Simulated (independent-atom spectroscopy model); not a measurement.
Simulated microprobe data: single-scattering Monte Carlo (8000 tracks, Dirac elastic cross sections, Joy-Luo stopping), k-ratios against notional pure-element standards, absorption on the way out, no fluorescence or Coster-Kronig feeding. H to Be give no line.

Question: At 20 keV and take-off angle 52.5° a compound of density 5.735 g/cm³ gives the k-ratios Sr Lα 0.142, Ga Kα 0.772. It holds only these elements. What is its simplest formula?

Answer: The composition follows by iterating the matrix correction: SrGa₄, with mass fractions Sr 23.9 %, Ga 76.1 %. The matrix corrections, mass fraction over k-ratio, are Sr 1.68, Ga 0.99; the escaping fractions of the generated X-rays are Sr 0.45, Ga 0.99.

Run: 0.98 s of CPU time on 1 thread of Intel(R) Xeon(R) Processor @ 2.60GHz (shared host), peak memory 0.87 GiB. The time includes the standards where they had not yet been cached.
